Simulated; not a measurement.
# TlBiSe2 under changes of volume

One of the cells (30.115 Å³/atom); the others are scaled copies at fixed shape and fractional positions:

```
CELL_PARAMETERS angstrom
2.14116 1.23620 7.58498
-2.14116 1.23620 7.58498
0.00000 -2.47240 7.58498
ATOMIC_POSITIONS crystal
Bi 0.00000 0.00000 0.00000
Tl 0.50000 0.50000 0.50000
Se 0.26120 0.26120 0.26120
Se 0.73880 0.73880 0.73880
```

The cell comes from a database or a generator and needn't be the stable form of this composition.

| Property | Result |
| --- | --- |
| Program | unnamed code |
| Functional | LDA |
| Potentials or basis | JTH PAW LDA |
| Cutoff | 1800 eV |
| Density cutoff | 9000 eV |
| k mesh | 7 × 7 × 7 |
| Occupations | fermi-dirac, width 0.05 eV |
| Spin | no spin polarisation |

```csv
volume (Å³/atom),energy over the lowest point (meV/atom),pressure (GPa),gap on the mesh (eV),largest force (eV/Å)
28.308,0.00,-0.2,0.04,0.332
28.911,?,?,?,?
29.513,9.46,-2.3,0.06,0.121
30.115,19.59,-3.1,0.10,0.027
30.717,32.80,-3.9,0.14,0.060
31.320,48.73,-4.6,0.18,0.141
31.922,67.08,-5.2,0.21,0.216
```

Question: What does the run at 28.911 Å³/atom give?

Answer: Energy over the lowest point 2.79 meV/atom; pressure -1.3 GPa; gap on the mesh 0.01 eV; largest force 0.222 eV/Å.

Worked out: A Birch-Murnaghan fit of order 3 (a polynomial in V^(-2/3)) to the other rows has its minimum at 28.22 Å³/atom, just outside them, with B0 = V·E''(V) = 56 GPa and B' = 4.6 at fixed shape and positions, which overstates the stiffness. It gives 2.79 meV/atom at 28.911 Å³/atom, against the run's 2.79, and -dE/dV = -1.3 GPa, against -1.3.

Energies are extrapolated to zero smearing.

Caveats: odd divisions of the mesh miss points on the zone boundary, where band edges often lie, so the gap on the mesh can be too wide; spin-orbit coupling is left out, which as a rule narrows the gap of such compounds by several tenths of an eV.

A mesh can miss the band edges.

Time and hardware: 7 timed runs behind this (LDA single point; inputs of 4 atoms) took 23 to 35 s of wall time each (median 25 s), on 2 threads of Arm Neoverse V2. Launch command: `dft run input.yaml --threads 2 --pin off --max-ram 5120MiB --backend cpu --events-out ev --progress --plain --runs-dir out`. The hosts were shared, so the times are rough. The program was a development build.
